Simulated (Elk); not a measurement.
Runs of Elk 11.2.3 (patched build) on ZnS. Symmetry: F-43m, No. 216, cubic system. Conventional cell: a = 5.404 Å, b = 5.404 Å, c = 5.404 Å, α = 90.00°, β = 90.00°, γ = 90.00°. Zn (site symmetry -43m) has 4 S at 2.34 Å as nearest neighbours. S (site symmetry -43m) is surrounded by 4 Zn at 2.34 Å. 

```tsv
task	level	potentials or basis	band path	tasks	muffin-tin radii	gmaxvr	lmaxapw	rgkmax	gap on the mesh (eV)
band structure	TB-mBJ	APW+lo	G-X-W-K-G-L-U-W-L-K	[0, 21]	S 1.98, Zn 2.16 bohr	14	9	8	3.75
band structure	BLYP	APW+lo	G-X-W-K-G-L-U-W-L-K	[0, 21]	S 2.02, Zn 2.2 bohr	14	9	8	(a)
band structure	PBEsol	APW+lo	G-X-W-K-G-L-U-W-L-K	[0, 21]	S 1.98, Zn 2.16 bohr	14	9	8	1.97
band structure	LDA	APW+lo	G-X-W-K-G-L-U-W-L-K	[0, 21]	S 1.98, Zn 2.16 bohr	14	9	8	1.86
```

Alike in all rows: no spin polarisation; cell as given; k mesh 9 × 9 × 9; smearing fermi-dirac 0.05 eV.

Problem. Fill in the values left out.

Solution. (a) 2.09.

Caveats: some core charge leaks from the spheres; this is a model potential without an energy functional, so only levels have meaning (some runs).

Runs at the PBE level aren't shown here.

Wall-clock times with 2 atoms in the input: BLYP band structure, 37 s; LDA band structure, 38 s; PBEsol band structure, 41 s; TB-mBJ band structure, 3 min. They ran on 2 threads of Arm Neoverse V1. Launch command: `OMP_NUM_THREADS=2 elk`. The times give a sense of scale, and aren't a controlled comparison. The hosts were shared with other jobs.
